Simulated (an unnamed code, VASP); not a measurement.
**MoSe2 in VASP and in the unnamed code**

```xyz
6
Lattice="3.2880 0.0000 0.0000 -1.6440 2.8475 0.0000 0.0000 0.0000 12.9000" Properties=species:S:1:pos:R:3 pbc="T T T"
Mo    1.6440    0.9492    9.6750
Mo    0.0000    1.8983    3.2250
Se    1.6440    0.9492    4.8375
Se    0.0000    1.8983   11.2875
Se    1.6440    0.9492    1.6125
Se    0.0000    1.8983    8.0625
```

Alike in both runs: task single point; functional PBE; k mesh 9 × 9 × 2; occupations gaussian, width 0.012 eV; no spin polarisation.

|  | VASP | unnamed code |
| --- | --- | --- |
| version | VASP 6.6.1 | unnamed code |
| potentials or method | VASP PAW PBE potentials, release 64 (Mo_sv, Se) | unnamed-code PAW |
| plane-wave cutoff (eV) | 520 | 420 |
| valence electrons in the cell | 52 | 92 |

|  | VASP | unnamed code | unnamed code less VASP |
| --- | --- | --- | --- |
| gap on the k mesh at the Fermi level (eV) | 0.88 | 0.89 | +0.008 |
| least direct gap on the mesh (eV) | 1.38 | 1.38 | 0.000 |
| pressure (GPa) | 8.3 | 8.0 | -0.29 |
| largest component of the traceless stress (GPa) | 3.68 | 3.62 | -0.066 |
| rms of the force components (eV/Å) | 0.540 | 0.520 | -0.0202 |

Atom by atom the forces differ by 0.020 eV/Å (rms over components). The two sets of potentials don't hold the same shells in valence.

Caveats: the cell's inner coordinates are idealised or old, which leaves forces on the atoms; this functional lacks dispersion, which binds the layers, so the pressure and a relaxed spacing across them are unreliable; an odd mesh through Γ misses points on the zone boundary, where band edges often lie (VASP); odd divisions of the mesh miss points on the zone boundary, where band edges often lie, so the gap on the mesh can be too wide (unnamed code). Expect the measured gap to be larger: semilocal functionals such as PBE lack the derivative discontinuity.

Cost of the runs:

|  | VASP | unnamed code |
| --- | --- | --- |
| wall time | not given | 11 s |
| run on | 1 core | 2 threads |
| processor | Intel Xeon 6975P-C (Granite Rapids) | Intel Xeon at 2.5 GHz (Skylake/Cascade Lake) |
| launch command | `mpirun -np 1 vasp_std > vasp.out` | `dft run input.yaml --threads 2 --pin off --max-ram 5632MiB --backend cpu --events-out ev --progress --plain --runs-dir out` |

Each run was timed once on a host shared with other jobs, which can slow it. A run may also have computed things that aren't shown. The unnamed code was a development build. These times show the scale of the cost.
